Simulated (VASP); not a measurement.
# TiRu (Pm-3m) in VASP: further runs, part 2 of 2

VASP 6.6.1. The steps go on from the part before.

## 3. Single point, PBEsol (strained and moved within the space group)

INCAR

```
SYSTEM = TiRu
PREC = Accurate
ENCUT = 520
EDIFF = 1E-7
ISMEAR = 0
SIGMA = 0.1
LREAL = .False.
LASPH = .True.
NELM = 60
ALGO = Normal
ISIF = 2
LWAVE = .False.
LCHARG = .True.
GGA = PS
LELF = .True.
LVHAR = .True.
NBANDS = 20
```

KPOINTS

```
Automatic mesh
0
Gamma
  14 14 14
  0 0 0
```

POSCAR

```
TiRu
1.0
    3.0382622100      0.0000000000      0.0000000000
    0.0000000000      3.0382622100      0.0000000000
    0.0000000000      0.0000000000      3.0382622100
Ti Ru
1 1
Direct
    0.5000000000      0.5000000000      0.5000000000
    0.0000000000      0.0000000000      0.0000000000
```

Potentials or basis: VASP PAW PBE potentials, release 64 (Ti_sv, Ru_pv).

The run is started by

```console
$ cat potpaw_PBE.64/Ti_sv/POTCAR potpaw_PBE.64/Ru_pv/POTCAR > POTCAR
$ mpirun -np 1 vasp_std > vasp.out
```

OUTCAR:

```text
SYSTEM = TiRu
   PREC = Accurate
   ENCUT = 520
   EDIFF = 1E-7
   ISMEAR = 0
   LREAL = .False.
   LASPH = .True.
   NELM = 60
   ISIF = 2
   GGA = PS

 ion  position               nearest neighbor table
   1  0.500  0.500  0.500-   2 2.63   2 2.63   2 2.63   2 2.63   2 2.63   2 2.63   2 2.63   2 2.63

   2  0.000  0.000  0.000-   1 2.63   1 2.63   1 2.63   1 2.63   1 2.63   1 2.63   1 2.63   1 2.63

  LATTYP: Found a simple cubic cell.
 ALAT       =     3.0382622100

  Lattice vectors:

 A1 = (   3.0382622100,   0.0000000000,   0.0000000000)
 A2 = (   0.0000000000,   3.0382622100,   0.0000000000)
[... 191 lines left out ...]
      5     -21.5791      2.00000
      6     -21.5791      2.00000
[... 541 lines left out ...]
     19      16.8805      0.00000
     20      22.2529      0.00000

 [... further k-points ...]
[... 5 lines left out ...]
  --------------------------------------------------------------------------------------
  -------------------------------------------------------------------------------------
  Total        0.2937570      0.2937570      0.2937570      0.0000000     -0.0000000      0.0000000
  in kB       16.7812027     16.7812027     16.7812027      0.0000000     -0.0000000      0.0000000
  external PRESSURE =      16.7812027 kB  Pullay stress =       0.0000000 kB

 VOLUME and BASIS-vectors are now :
 -----------------------------------------------------------------------------
  energy-cutoff  :      520.00
  volume of cell :       28.05
      direct lattice vectors                 reciprocal lattice vectors
     3.038262210  0.000000000  0.000000000     0.329135516  0.000000000  0.000000000
     0.000000000  3.038262210  0.000000000     0.000000000  0.329135516  0.000000000
     0.000000000  0.000000000  3.038262210     0.000000000  0.000000000  0.329135516

 POSITION                                       TOTAL-FORCE (eV/Angst)
 -----------------------------------------------------------------------------------
      1.51913      1.51913      1.51913         0.000000      0.000000      0.000000
      0.00000      0.00000      0.00000         0.000000      0.000000      0.000000
 -----------------------------------------------------------------------------------
    total drift:                                0.000000      0.000000     -0.000000

  FREE ENERGIE OF THE ION-ELECTRON SYSTEM (eV)
  ---------------------------------------------------
  free  energy   TOTEN  =       -20.0157954654 eV

  energy  without entropy=      -20.0135799151  energy(sigma->0) =      -20.01468769
```

OSZICAR:

```text
N       E                     dE             d eps       ncg     rms          rms(c)
DAV:   1     0.284126362628E+03    0.28413E+03   -0.14301E+04  4808   0.156E+03
DAV:   2    -0.378511648830E+01   -0.28791E+03   -0.28017E+03  4968   0.457E+02
DAV:   3    -0.217596220436E+02   -0.17975E+02   -0.17702E+02  8156   0.104E+02
DAV:   4    -0.222717121779E+02   -0.51209E+00   -0.51086E+00  5800   0.141E+01
DAV:   5    -0.222861321480E+02   -0.14420E-01   -0.14418E-01  6284   0.195E+00    0.154E+01
DAV:   6    -0.206765391064E+02    0.16096E+01   -0.90070E+00  5016   0.297E+01    0.963E+00
DAV:   7    -0.202770631683E+02    0.39948E+00   -0.85412E+00  5372   0.192E+01    0.451E+00
DAV:   8    -0.200088512681E+02    0.26821E+00   -0.11972E+00  5636   0.875E+00    0.156E+00
DAV:   9    -0.200153070014E+02   -0.64557E-02   -0.67624E-02  5560   0.212E+00    0.257E-01
DAV:  10    -0.200157033866E+02   -0.39639E-03   -0.46440E-03  6456   0.520E-01    0.121E-01
DAV:  11    -0.200158954783E+02   -0.19209E-03   -0.39669E-04  5712   0.166E-01    0.855E-02
DAV:  12    -0.200157936705E+02    0.10181E-03   -0.23896E-04  5684   0.961E-02    0.215E-02
DAV:  13    -0.200157949718E+02   -0.13013E-05   -0.10979E-05  5624   0.271E-02    0.527E-03
DAV:  14    -0.200157955227E+02   -0.55086E-06   -0.56881E-07  5732   0.548E-03    0.158E-03
DAV:  15    -0.200157954654E+02    0.57285E-07   -0.20583E-07  3644   0.273E-03
   1 F= -.20015795E+02 E0= -.20014688E+02  d E =-.221555E-02
```

Run time: 26 s. Hardware: 1 thread of Intel Xeon Platinum 8559C (Emerald Rapids), shared host; peak memory 0.18 GiB.

What came out:

```yaml
Free_energy: -20.0158 eV
Pressure: 1.7 GPa
Band_gap_on_the_k_mesh: none (metal or under the smearing width)
```

Caveat: the PAW data sets were made with another functional, which shifts forces and pressure a little.

## 4. Single point, PBEsol (Ti replaced by Hf, lengths x 1.029, strained and moved within the space group)

INCAR

```
SYSTEM = HfRu
ALGO = Fast ; EDIFF = 1E-7
ENCUT = 520 ; GGA = PS
ISIF = 2 ; ISMEAR = 0
LASPH = .TRUE. ; LCHARG = .TRUE.
LELF = .TRUE. ; LREAL = .FALSE.
LVHAR = .TRUE. ; LWAVE = .FALSE.
NBANDS = 19 ; NELM = 80
PREC = Accurate ; SIGMA = 0.1
```

KPOINTS

```
k-points
0
G
  12 12 12
  0 0 0
```

POSCAR

```
HfRu
1.0
    3.2887982235      0.0000000000      0.0000000000
    0.0000000000      3.2887982235      0.0000000000
    0.0000000000      0.0000000000      3.2887982235
Hf Ru
1 1
Direct
    0.5000000000      0.5000000000      0.5000000000
    0.0000000000      0.0000000000      0.0000000000
```

Potentials or basis: VASP PAW PBE potentials, release 64 (Hf_pv, Ru_pv).

The run is started by

```console
$ cat potpaw_PBE.64/Hf_pv/POTCAR potpaw_PBE.64/Ru_pv/POTCAR > POTCAR
$ mpirun -np 1 vasp_std > vasp.out
```

Wall time 24 s (1 thread of Intel Xeon Platinum 8559C (Emerald Rapids), shared host); peak memory 0.18 GiB.

The run converged. Its results:

```
Free energy            : -22.1237 eV
Pressure               : -14.5 GPa
Band gap on the k mesh : none (metal or under the smearing width)
```

Levels at points of the mesh, in eV from the Fermi level:
```csv
k point,band 10,band 11,band 12,band 13,band 14,band 15
"(0.00, 0.00, 0.00)",-1.51,-1.51,-1.51,2.00,2.00,5.36
"(0.50, 0.00, 0.00)",-1.66,-1.66,-0.84,-0.75,1.01,1.46
"(0.50, 0.50, 0.00)",-2.92,0.00,0.66,1.07,1.07,2.71
"(0.50, 0.50, 0.50)",-1.69,-1.69,-1.69,0.06,0.06,5.93
```

Caveat: the PAW data sets were made with another functional, which shifts forces and pressure a little.

## 5. Overview

| potentials or basis | cell | k mesh | gap on the mesh (eV) | pressure (GPa) |
| --- | --- | --- | --- | --- |
| VASP PAW PBE potentials, release 64 (Ti_sv, Rh_pv) | Ru replaced by Rh, lengths x 0.992, strained and moved within the space group | 14 × 14 × 14 | none | -9.7 |
| VASP PAW PBE potentials, release 64 (Ti_sv, Ru_pv) | strained and moved within the space group | 14 × 14 × 14 | none | 1.7 |
| VASP PAW PBE potentials, release 64 (Hf_pv, Ru_pv) | Ti replaced by Hf, lengths x 1.029, strained and moved within the space group | 12 × 12 × 12 | none | -14.5 |

Alike in all rows: task single point; level PBEsol; no spin polarisation; cutoff (eV) 520; smearing gaussian 0.1 eV.

Caveats: the PAW data sets were made with another functional, which shifts forces and pressure a little.

Absolute energies hang on the potentials; compare differences alone.
